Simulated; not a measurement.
Runs of the program on GaAs. The structure is orthorhombic, space group Imm2 (No. 44). Conventional cell: a = 4.956 Å, b = 5.263 Å, c = 2.970 Å, α = 90.00°, β = 90.00°, γ = 90.00°. As (site symmetry mm2) is surrounded by 4 Ga at 2.67 to 2.69 Å and 2 As at 2.97 Å. Ga (site symmetry mm2) is surrounded by 4 As at 2.67 to 2.69 Å and 2 Ga at 2.97 Å. Measurements of this composition are mostly on another form, of space group No. 216.

| task | level | spin | k mesh | cutoff (eV) | smearing | points for each segment of the path | gap on the mesh (eV) | pressure (GPa) | largest force (eV/Å) |
| --- | --- | --- | --- | --- | --- | --- | --- | --- | --- |
| single point | PBE | off | 10 × 10 × 10 | 420 | gaussian 0.014 eV | - | none | -0.1 | 0.01 |
| band structure | revPBE | off | 10 × 10 × 10 | 420 | fermi-dirac 0.05 eV | 14 | none | (a) | 0.01 |
| single point | PBE | off | 10 × 10 × 10 | 420 | gaussian 0.024 eV | - | none | -0.1 | 0.01 |
| single point | PBE | off | 10 × 10 × 10 | 420 | gaussian 0.013 eV | - | none | -0.1 | 0.01 |
| band structure | r2SCAN | SOC, no magnetisation | 7 × 7 × 7 | 500 | fermi-dirac 0.05 eV | 14 | none | -2.4 | 0.04 |
| band structure | BLYP | off | 10 × 10 × 10 | 420 | fermi-dirac 0.05 eV | 14 | none | (b) | 0.02 |
| single point | PBE | off | 10 × 10 × 10 | 420 | gaussian 0.019 eV | - | none | -0.1 | 0.01 |
| single point | PBE | off | 10 × 10 × 10 | 420 | gaussian 0.021 eV | - | none | -0.1 | 0.01 |

Alike in all rows: potentials or basis built-in PAW; cell as given.

**Question.** Fill in the values left out.

**Answer.** (a) 1.2; (b) 5.9.

Caveats: the PAW data sets come from PBE, with cores solved anew for the run's functional, which leaves a small shift of forces and pressure (some runs).

A k mesh can miss the band edges, and rows without SOC leave out spin-orbit coupling on As, Ga.

A gap of «none» marks a metal or a gap under the smearing width.

Wall time of the runs with 2 atoms in the input: PBE single point (5 runs), 2.9 to 4.2 s each; revPBE band structure, 4.8 s; BLYP band structure, 5.6 s; r2SCAN band structure with spin-orbit coupling, 26 s. They ran on 2 threads of Intel Xeon 6975P-C (Granite Rapids). Launch command: `dft run input.yaml --threads 2 --pin off --max-ram 5632MiB --backend cpu --events-out ev --progress --plain --runs-dir out`. This isn't a like-for-like benchmark. The hosts were shared, and the program was a development build.
